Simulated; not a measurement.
Electric field gradients in VInO4

The cell is an entry of the Crystallography Open Database (COD) whose atoms were relaxed with PBE, the cell held.

Space group Cmcm (No. 63); a = 5.7650, b = 8.5420, c = 6.5920 Å.

| site | Wyckoff | site symmetry | x | y | z |
| --- | --- | --- | --- | --- | --- |
| V | 4c | m2m | 0.5000 | 0.8612 | 0.2500 |
| In | 4a | 2/m.. | 0.0000 | 0.0000 | 0.0000 |
| O5 | 8f | m.. | 0.5000 | 0.7502 | 0.0423 |
| O9 | 8g | ..m | 0.7553 | 0.9784 | 0.2500 |

One atom of each set is listed; the run and its k-mesh use a cell of 12 atoms with edges of 5.15, 5.15, 6.59 Å.

Computed with an electronic-structure code: DFT, PBE, plane waves and PAW, scalar-relativistic, 420 eV cutoff, Γ-centred 5×5×4 k-points, Fermi–Dirac smearing 0.02 eV.

Conventions: |V_zz| ≥ |V_yy| ≥ |V_xx|, η = (V_xx − V_yy)/V_zz, C_Q = eQV_zz/h. ν_Q = 3|C_Q|/[2I(2I − 1)].

51V: I = 7/2, Q = -52.00 mb; ¹¹⁵In: I = 9/2, Q = 772.0 mb; 17O: I = 5/2, Q = -25.58 mb. Q values from Pyykkö, Mol. Phys. 116, 1328 (2018).

```tsv
site	atoms	first shell	C_Q (MHz)	η	ν_Q (MHz)
V	2	4 O at 1.67–1.78 Å	-0.669	0.96	0.048
In	2	6 O at 2.15–2.18 Å	73.8	0.53	3.08
O5	4	1 V at 1.67 Å, 1 In at 2.15 Å, angle 132°	-1.90	0.02	0.284
O9	4	1 V at 1.78 Å, 2 In at 2.18 Å	3.19	0.31	0.478
```

At O5 V_zz runs parallel to the line that joins its two neighbours (within 11°). At O9 V_zz stands upright on the plane through its three neighbours (within 2°).

Without spin–orbit coupling (the program notes it for In) the gradients can shift by some per cent, and by up to a factor of two, as the program warns. Where η is near 1 the sign of V_zz means little.

The relaxation (5 steps) took 62 s of wall time (62 s of CPU time) and 0.66 GiB at its peak, on 1 thread of Intel Xeon Platinum 8259CL CPU @ 2.50GHz (Skylake/Cascade Lake) (x86_64; 32 cores open to the job, memory cap 2.5 GiB, no GPU), a shared host with a load of 0.4 a core.
